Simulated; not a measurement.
CrWN2:

```
W Cr N
1.0
     1.42846    0.82472    5.32955
    -1.42846    0.82472    5.32955
     0.00000   -1.64944    5.32955
W Cr N
1 1 2
Direct
  0.00161 0.00161 0.00161
  0.16791 0.16791 0.16791
  0.75263 0.75263 0.75263
  0.58305 0.58305 0.58305
```

The cell comes from a database or a generator and needn't be the stable form of this composition.

- Program: an electronic-structure code
- Task: single point
- Functional: PBEsol
- Potentials or basis: all-electron LAPW, scalar-relativistic
- Cutoff: 382 eV (chosen from the basis error)
- Basis error allowed: 0.001 eV/atom
- k mesh: 11 × 11 × 11
- Occupations: fermi-dirac, width 0.05 eV
- Spin: collinear spin, ferromagnetic start
- Starting moments: [0.0, 3.0, 0.0, 0.0] μB

On this cell: pressure -9.1 GPa; largest force 0.288 eV/Å; net moment 1.55 μB per cell; site moments W +0.04; Cr +1.45; N -0.01, +0.00 μB; band gap on the k mesh none (metal or under the smearing width).

The same run follows on a disturbed copy (atoms moved at random, drawn with an rms of 0.05 Å):

```xyz
4
Lattice="1.4285 0.8247 5.3295 -1.4285 0.8247 5.3295 0.0000 -1.6494 5.3295" Properties=species:S:1:pos:R:3 pbc="T T T"
W    -0.0130   -0.0097    0.0135
Cr   -0.0777   -0.0277    2.7052
N    -0.0062   -0.0435   12.0459
N    -0.0053    0.0081    9.2849
```

Q: What does the disturbed cell give?

A: The energy (extrapolated to zero smearing) moves by +12.8 meV/atom; pressure -10.3 GPa; largest force 0.810 eV/Å; net moment 1.46 μB per cell; site moments W +0.04; Cr +1.33; N -0.01, +0.00 μB; band gap on the k mesh none (metal or under the smearing width).

Forces on the atoms (eV/Å):
```
W   -0.039 -0.166  0.128
Cr   0.401  0.043 -0.534
N   -0.221  0.347 -0.359
N   -0.141 -0.225  0.765
```

Stress tensor (GPa, compression positive):
```
 -7.23   0.18  -0.29
  0.18  -8.71   0.35
 -0.29   0.35 -15.00
```

Caveats: a cell with one magnetic atom can't hold antiferromagnetic order, which such compounds often take.

The runs don't all hold the same shells in valence.

Run times: of two timed runs behind this (PBEsol single point; inputs of 4 atoms), the shorter took 2.7 min of wall time and the longer 16 min, on 4 threads of Arm Neoverse V2. Launch command: `dft run input.yaml --threads 4 --pin off --max-ram 12288MiB --backend cpu --events-out ev --progress --plain --runs-dir out`. The hosts were shared, and the program was a development build.
